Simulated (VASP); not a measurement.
# Find the fault: Bi₂Te₃, relaxation of the cell

Bi₂Te₃, R-3m (no. 166), 5 atoms in the cell. PBE with TS; PAW potentials Bi_d, Te (PBE set).

The run ends normally, but its results are wrong: shortest distances from each atom, periodic images included off by up to 0.7298 Å; cell volume 122.6 in place of 172.3 Å³; lattice lengths off by up to 8.7 % of the largest value.

The input:

INCAR.step1:
```
  GGA = PE
  IVDW = 2
  ISMEAR = 0
  SIGMA = 0.03
  LWAVE = F
  LCHARG = F
  NSW = 80
  PREC = Low
  LASPH = T
  LREAL = F
  ALGO = Normal
  EDIFF = 1E-6
  NELM = 89
  GGA_COMPAT = F
  IBRION = 2
  ISIF = 3
  EDIFFG = -0.005
  NELMIN = 4
  ENCUT = 170
  EFERMI = MIDGAP
  KPAR = 8
  POTIM = 0.5
```

INCAR.step3, as INCAR.step1 but for:
```
- NSW = 80
- IBRION = 2
- ISIF = 3
- EDIFFG = -0.005
- NELMIN = 4
- POTIM = 0.5
+ ISIF = 2
```

KPOINTS:
```
Automatic mesh
0
Gamma
  5 5 5
  0 0 0
```

POSCAR.step1:
```
Bi2Te3
1.0
    2.1930000000      1.2661291403     10.1656666667
   -2.1930000000      1.2661291403     10.1656666667
    0.0000000000     -2.5322582807     10.1656666667
Bi Te
2 3
Direct
    0.6000000000      0.6000000000      0.6000000000
    0.4000000000      0.4000000000      0.4000000000
    0.7905000000      0.7905000000      0.7905000000
    0.2095000000      0.2095000000      0.2095000000
    0.0000000000      0.0000000000      0.0000000000
```

Commands (each step's output is kept before the next begins):
```
cat potpaw_PBE.64/Bi_d/POTCAR potpaw_PBE.64/Te/POTCAR > POTCAR
cp INCAR.step1 INCAR
cp POSCAR.step1 POSCAR
mpirun -np 8 vasp_std > vasp.out
cp CONTCAR POSCAR
mpirun -np 8 vasp_std > vasp.out
cp CONTCAR POSCAR
cp INCAR.step3 INCAR
mpirun -np 8 vasp_std > vasp.out
```

## Answer

Cause: cell relaxed at a low cutoff.

Changes that mend it:
```
(all steps)
- PREC = Low
- ENCUT = 170
+ PREC = Accurate
+ ENCUT = 370
```

The faulty run was also given a lower NELM, to keep it short.

The working inputs serve as the yardstick here. Their own meshes and cutoffs needn't be converged.

Time and hardware: 3 timed runs behind this (inputs of 5 atoms) took 2.2 min to 5 h of wall time each, on 8 MPI ranks of AMD EPYC 9R45 (Zen 5). The hosts were shared with other jobs, which can slow a run.
